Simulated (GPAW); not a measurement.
Input of a GPAW 26.7.0 run:

run.py

```python
from ase import Atoms
from ase.dft.bandgap import bandgap
from ase.io import write
from ase.units import Bohr, GPa
from gpaw import GPAW, PW
from gpaw.elf import elf_from_dft_calculation

atoms = Atoms(['Ru', 'K', 'N'],
              cell=[[2.8411024619, -1.6455321026, 0.0],
                    [2.8411024619, 1.6455321026, 0.0],
                    [-1.8915224924, 0.0, 5.6028914484]],
              scaled_positions=[[0.422942, 0.422942, 0.545488],
                                [0.927712, 0.927712, 0.059183],
                                [0.731345, 0.731345, 0.468328]],
              pbc=True)

calc = GPAW(mode=PW(800),
            xc='PBE',
            kpts={'size': (9, 9, 5), 'gamma': True},
            occupations={'name': 'fermi-dirac', 'width': 0.05},
            nbands=28,
            convergence={'density': 1e-05, 'energy': 1e-05},
            maxiter=150,
            txt='gpaw.txt')
atoms.calc = calc
energy = atoms.get_potential_energy()
forces = atoms.get_forces()
stress = atoms.get_stress()
calc.write('gs.gpw')
write('result.traj', atoms)
print(f'Energy: {energy:.6f} eV')
print('Forces (eV/A):')
print(forces.round(4))
print('Stress (GPa):', (stress / GPa).round(3))
print('Fermi level:', round(calc.get_fermi_level(), 4), 'eV')
print(f'Gap: {bandgap(calc)[0]:.4f} eV, direct: {bandgap(calc, direct=True)[0]:.4f} eV')

# fields on the real-space grid
write('density.cube', atoms, data=calc.get_pseudo_density() * Bohr**3)
write('potential.cube', atoms, data=calc.get_electrostatic_potential())
write('elf.cube', atoms, data=elf_from_dft_calculation(calc).data)
```

Potentials or basis: GPAW PAW data sets (gpaw-data 1.2.1), pw.

Launch:

```sh
$ OMP_NUM_THREADS=1 python run.py
```

Question: Estimate the band gap on the k mesh.

Answer: 0.59 eV, indirect (least direct gap 1.23 eV).

Question: What does it give for the pressure?

Answer: -1.4 GPa.

Forces on the atoms (eV/Å):
```
Ru   0.021  0.000 -0.147
K    0.001  0.000 -0.001
N   -0.021  0.000  0.148
```

Caveat: an odd mesh through Γ misses points on the zone boundary, where band edges often lie.

Timing: the PBE single point behind this (3 atoms in its input) needed 5.5 min of wall time on one thread of Arm Neoverse N1. The host was shared, so the time is rough.
